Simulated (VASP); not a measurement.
Write the native input for VASP 6.6.1 that does the following.

- Task: single point
- Functional: PBE
- Potentials or basis: VASP PAW PBE potentials, release 64 (Ba_sv, O)
- Cutoff: 520 eV
- k mesh: 10 × 10 × 10
- Occupations: fermi-dirac, width 0.05 eV
- Spin: no spin polarisation
- Further INCAR settings: ALGO = Normal; EDIFF = 1e-07; NBANDS = 18

The structure of BaO2 lies in POSCAR:

```
BaO2
1.0
   -1.9008000000      1.9008000000      3.3893000000
    1.9008000000     -1.9008000000      3.3893000000
    1.9008000000      1.9008000000     -3.3893000000
Ba O
1 2
Direct
    0.0000000000      0.0000000000      0.0000000000
    0.6093000000      0.6093000000      0.0000000000
    0.3907000000      0.3907000000      0.0000000000
```

The input as run:

INCAR

```
SYSTEM = BaO2
ALGO     = Normal         ! electronic algorithm
EDIFF    = 1E-7           ! SCF threshold, eV
ENCUT    = 520            ! plane-wave cutoff, eV
GGA      = PE             ! functional
ISIF     = 2              ! what is computed and relaxed
ISMEAR   = -1             ! smearing method
LASPH    = .TRUE.         ! aspherical terms in the spheres
LCHARG   = .FALSE.        ! write CHGCAR
LREAL    = .FALSE.        ! projectors in reciprocal space
LWAVE    = .FALSE.        ! write WAVECAR
NBANDS   = 18             ! bands
NELM     = 100            ! most SCF steps
PREC     = Accurate       ! precision mode
SIGMA    = 0.05           ! smearing width, eV
```

KPOINTS

```
k-points
0
G
  10 10 10
  0 0 0
```

Potentials or basis: VASP PAW PBE potentials, release 64 (Ba_sv, O).

Run with:

```sh
$ cat potpaw_PBE.64/Ba_sv/POTCAR potpaw_PBE.64/O/POTCAR > POTCAR
$ mpirun -np 1 vasp_std > vasp.out
```

It gave:

The pressure is 5.1 GPa and the largest force is 0.285 eV/Å. The band gap on the k mesh is 2.16 eV, direct.

Caveat: spin-orbit coupling is left out, which moves the levels of the heavy elements.

Run time: 2.3 min on 1 thread of Intel(R) Xeon(R) Platinum 8488C (Sapphire Rapids), with other jobs on the host, peak memory 0.22 GiB.
